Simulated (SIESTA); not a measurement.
Runs of SIESTA 5.4.2 on NbRh. Symmetry: P4/mmm, No. 123, tetragonal system. The conventional cell has a = 2.842 Å, b = 2.842 Å, c = 3.809 Å, α = 90.00°, β = 90.00°, γ = 90.00°. Rh (site symmetry 4/mmm) has 8 Nb at 2.77 Å and 4 Rh at 2.84 Å as nearest neighbours. Nb (site symmetry 4/mmm) has 8 Rh at 2.77 Å and 4 Nb at 2.84 Å as nearest neighbours. 

```csv
task,level,potentials or basis,cell,k mesh,optimiser,force tolerance,stress tolerance (GPa),grid cutoff,gap on the mesh (eV),pressure (GPa),V0 of scaled cells (Å³/atom),relaxed volume (Å³/atom),B0 (GPa)
relaxation of cell and atoms,PBEsol,"PseudoDojo 0.4 standard (PBEsol files), DZP (energy shift 0.003 Ry; two zetas on semicore shells)",relaxed,7 × 7 × 5,Broyden,0.01 eV/Å,0.05,1200 Ry,none,0.0,-,15.54,-
relaxation of cell and atoms,PBEsol,"PseudoDojo 0.4 standard (PBEsol files), DZP (energy shift 0.003 Ry; two zetas on semicore shells)",relaxed,7 × 7 × 5,Broyden,0.01 eV/Å,0.05,800 Ry,none,0.0,-,15.54,-
relaxation of cell and atoms,PBEsol,"PseudoDojo 0.4 standard (PBEsol files), DZP (energy shift 0.003 Ry; two zetas on semicore shells)",relaxed,7 × 7 × 5,-,0.04 eV/Å,-,800 Ry,none,-0.2,-,15.55,-
equation of state,LDA,"PseudoDojo 0.4 standard (LDA files), DZP (energy shift 0.003 Ry; two zetas on semicore shells)",as given,9 × 9 × 7,-,-,-,800 Ry,-,-,15.20,-,(b)
equation of state,PBEsol,"PseudoDojo 0.4 standard (PBEsol files), DZP (energy shift 0.003 Ry; two zetas on semicore shells)",as given,9 × 9 × 7,-,-,-,800 Ry,-,-,15.50,-,(a)
```

Alike in all rows: no spin polarisation; smearing fermi-dirac 0.05 eV; energy shift 0.003 Ry.

Problem. Estimate the missing entries.

Solution. (a) 248; (b) 261.

Caveats: the basis of atomic orbitals isn't converged, which shifts pressures, moduli and gaps; the cell was scaled at fixed shape and fractional positions, which overstates the stiffness of a crystal with free parameters, most of all of layers and chains (some runs).

A k mesh can miss the band edges, and the runs leave out spin-orbit coupling on Nb, Rh.

A gap of «none» marks a metal or a gap under the smearing width.

Not every run made on this cell is shown here.

Wall time of the runs with 2 atoms in the input: LDA equation of state, 6.8 min; PBEsol cell relaxation (3 runs), 8.4 to 14 min each; PBEsol equation of state, 12 min. They ran on one thread of various AMD EPYC, Arm Neoverse and Intel Xeon processors. Launch command of the longest: `siesta < NbRh.fdf > NbRh.out 2>&1`. This isn't a like-for-like benchmark. The hosts were shared with other jobs.
